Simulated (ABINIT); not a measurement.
The system is SiO2.

```
CELL_PARAMETERS angstrom
-5.10850 3.97895 2.47825
5.10850 -3.97895 2.47825
5.10850 3.97895 -2.47825
ATOMIC_POSITIONS crystal
Si 0.14340 0.89817 0.04157
Si 0.85660 0.10183 0.95843
Si 0.14340 0.60183 0.74523
Si 0.85660 0.39817 0.25477
O 0.90569 0.90569 0.00000
O 0.90569 0.40569 0.50000
O 0.03390 0.70843 0.82547
O 0.88296 0.20843 0.17453
O 0.12464 0.73590 0.23008
O 0.50582 0.89456 0.76992
O 0.12464 0.39456 0.88874
O 0.50582 0.23590 0.11126
```

```yaml
Program: ABINIT 10.8.3 (patched build)
Task: single point
Functional: PBE
Potentials_or_basis: JTH PAW PBE v2.0
Cutoff: 626 eV
k_mesh: 6 × 6 × 6
Occupations: fermi-dirac, width 0.05 eV
Spin: no spin polarisation
```

On this cell: pressure 1.6 GPa; largest force 0.261 eV/Å; band gap on the k mesh 5.71 eV, indirect (least direct gap 5.99 eV).

The same run follows on a disturbed copy (atoms moved at random, drawn with an rms of 0.05 Å):

```
Si O
1.0
    -5.10850    3.97895    2.47825
     5.10850   -3.97895    2.47825
     5.10850    3.97895   -2.47825
Si O
4 8
Direct
  0.14761 0.90299 0.04858
  0.85654 0.10382 0.96193
  0.14183 0.59638 0.73957
  0.84834 0.39405 0.24565
  0.91008 0.90612 0.00004
  0.89741 0.39635 0.49266
  0.02957 0.70688 0.82282
  0.87897 0.20335 0.17530
  0.12114 0.73348 0.23198
  0.51268 0.90001 0.76864
  0.13055 0.39276 0.89807
  0.51011 0.24361 0.11510
```

Problem. What does the disturbed cell give?

Solution. The energy moves by +25.5 meV/atom; pressure 0.7 GPa; largest force 2.160 eV/Å; band gap on the k mesh 5.57 eV, indirect (least direct gap 5.86 eV).

Forces on the atoms (eV/Å):
```
Si  -1.696 -0.667  0.142
Si  -1.675  0.820 -0.300
Si   0.870  0.214 -0.270
Si   0.476  2.073  0.377
O    1.325 -1.049  0.038
O    0.529  0.797  0.506
O   -0.276  0.808  0.275
O    0.583  0.185 -0.207
O    0.013  0.037  0.494
O   -0.110 -0.458 -1.294
O   -0.082 -1.561  1.475
O    0.044 -1.197 -1.235
```

Stress tensor (GPa, compression positive):
```
-0.79 -0.25 -1.06
-0.25  1.36  1.38
-1.06  1.38  1.46
```

Caveats: the atomic spheres overlap.

A k mesh can miss the band edges.

Cost: of two timed runs behind this (PBE single point; inputs of 12 atoms), the shorter took 9.5 min of wall time and the longer 21 min, on 4 MPI ranks of Arm Neoverse N1. Launch command: `mpirun --bind-to none -np 4 abinit run.abi > log 2>&1`. The hosts were shared, so the times are rough.
